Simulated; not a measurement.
Single points with PBEsol, PAW, spin-restricted, at the geometries given.

Problem. Rank them by the largest positive Bader charge, smallest first.
A.
HfC (420 eV, 12×12×12 mesh on the cell that ran, as a rule the primitive one, fermi-dirac 0.0185 eV)
```cif
data_structure
_symmetry_space_group_name_H-M 'Fm-3m'
_symmetry_Int_Tables_number 225
_cell_length_a 4.6263
_cell_length_b 4.6263
_cell_length_c 4.6263
_cell_angle_alpha 90.000
_cell_angle_beta 90.000
_cell_angle_gamma 90.000
_cell_volume 99.01
loop_
_atom_site_label
_atom_site_type_symbol
_atom_site_symmetry_multiplicity
_atom_site_Wyckoff_symbol
_atom_site_fract_x
_atom_site_fract_y
_atom_site_fract_z
_atom_site_occupancy
C1 C 4 a 0.00000 0.00000 0.00000 1
Hf1 Hf 4 b 0.50000 0.00000 0.00000 1
```
B.
CdCl2 (420 eV, 8×8×8 mesh on the cell that ran, as a rule the primitive one, cold 0.0718 eV)
```
Cd Cl
1.0
     3.69720    0.00000    0.00000
    -1.84860    3.20187    0.00000
     0.00000   -2.13458    6.02800
Cd Cl
1 2
Direct
  0.00000 0.00000 0.00000
  0.25000 0.50000 0.75000
  0.75000 0.50000 0.25000
```
C.
ThMg2 (420 eV, 7×7×7 mesh on the cell that ran, as a rule the primitive one, fermi-dirac 0.1 eV)
```cif
data_structure
_symmetry_space_group_name_H-M 'Fd-3m:1'
_symmetry_Int_Tables_number 227
_cell_length_a 8.5225
_cell_length_b 8.5225
_cell_length_c 8.5225
_cell_angle_alpha 90.000
_cell_angle_beta 90.000
_cell_angle_gamma 90.000
_cell_volume 619.02
loop_
_atom_site_label
_atom_site_type_symbol
_atom_site_symmetry_multiplicity
_atom_site_Wyckoff_symbol
_atom_site_fract_x
_atom_site_fract_y
_atom_site_fract_z
_atom_site_occupancy
Th1 Th 8 b 0.00000 0.00000 0.50000 1
Mg1 Mg 16 c 0.12500 0.12500 0.12500 1
```

Solution. C (+0.16 e), B (+1.08 e), A (+1.91 e).

Origins: ThMg2, a database entry at a rescaled volume; CdCl2, a known structure type with other elements, at an estimated volume; HfC, a database entry at a rescaled volume.

Run times: 3 timed runs behind this (inputs of 2 to 6 atoms) needed 11 to 45 s of wall time each, on one thread (processor not recorded). The program was a development build.
